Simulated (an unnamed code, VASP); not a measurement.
**One calculation of Ti2O, two programs**

File INCAR:

```
SYSTEM = Ti2O
PREC     = Accurate       ! precision mode
ENCUT    = 520            ! plane-wave cutoff, eV
EDIFF    = 1E-7           ! SCF threshold, eV
ISMEAR   = -1             ! smearing method
SIGMA    = 0.05           ! smearing width, eV
LREAL    = .FALSE.        ! projectors in reciprocal space
LASPH    = .TRUE.         ! aspherical terms in the spheres
NELM     = 80             ! most SCF steps
ALGO     = Normal         ! electronic algorithm
ISIF     = 2              ! what is computed and relaxed
LWAVE    = .FALSE.        ! write WAVECAR
LCHARG   = .FALSE.        ! write CHGCAR
GGA      = PE             ! functional
NBANDS   = 22             ! bands
```

Contents of KPOINTS:

```
Automatic mesh
0
G
  10 10 6
  0 0 0
```

Contents of POSCAR:

```
Ti2O
1.0
    2.8598036858      0.0000000000      0.0000000000
   -1.4299018429      2.4766626417      0.0000000000
    0.0000000000      0.0000000000      4.6167893304
Ti O
2 1
Direct
    0.3333333333      0.6666666667      0.7212600000
    0.6666666667      0.3333333333      0.2787400000
    0.0000000000      0.0000000000      0.0000000000
```

The input input.yaml:

```yaml
crystal:
  lattice:
    - [2.8598036858, 0.0, 0.0]
    - [-1.4299018429, 2.4766626417, 0.0]
    - [0.0, 0.0, 4.6167893304]
  atoms:
    - { symbol: Ti, position: [0.3333333333, 0.6666666667, 0.72126] }
    - { symbol: Ti, position: [0.6666666667, 0.3333333333, 0.27874] }
    - { symbol: O, position: [0.0, 0.0, 0.0] }
hamiltonian:
  xc: pbe
  pseudopotentials: { kind: paw }
kpoints:
  mp_grid: { grid: [10, 10, 6] }
scf:
  occupations: { method: fermi_dirac, width: 0.05 }
output:
  forces: true
  stress: true
  eigenvalues: true
```

Change from the starting cell: volume scaled by 0.94.

Alike in both runs: task single point; functional PBE; k mesh 10 × 10 × 6; occupations fermi-dirac, width 0.05 eV; no spin polarisation.

```csv
,VASP,unnamed code
version,VASP 6.6.1,unnamed code
potentials or method,"VASP PAW PBE potentials, release 64 (Ti_sv, O)",unnamed-code PAW
plane-wave cutoff (eV),520,420
valence electrons in the cell,30,30
```

VASP gave:

| Quantity | Value |
| --- | --- |
| gap on the k mesh at the Fermi level (eV) | none |
| pressure (GPa) | 28.2 |
| largest component of the traceless stress (GPa) | 5.02 |
| rms of the force components (eV/Å) | 0.506 |

Task: What did the unnamed code give for the same quantities?

Result: gap on the k mesh at the Fermi level (eV): none; pressure (GPa): 28.0; largest component of the traceless stress (GPa): 4.99; rms of the force components (eV/Å): 0.536.

Atom by atom the forces differ by 0.029 eV/Å (rms over components). A gap of «none» marks a metal or a gap that the smearing closes. With one functional, cell and mesh, what is left measures potentials, basis and numerics.

Caveats: semilocal functionals often make such compounds metallic where correlation or magnetic order opens a gap, which also shifts bond lengths; forces of over 1 eV/Å show positions far from the minimum, so gaps and moduli don't describe the material at rest; the pressure holds a Pulay correction of +0.4 GPa for the finite cutoff (unnamed code).

Run times:

- unnamed code: 1.9 s of wall time on 1 thread of an Intel Xeon at 2.3 GHz, started by `dft run input.yaml --threads 1 --pin off --max-ram 3584MiB --backend cpu --events-out ev --progress --plain --runs-dir out`.

Each time is that of a single run on a shared host, so it is rough. A run may also have computed things that aren't shown. The unnamed code was a development build.
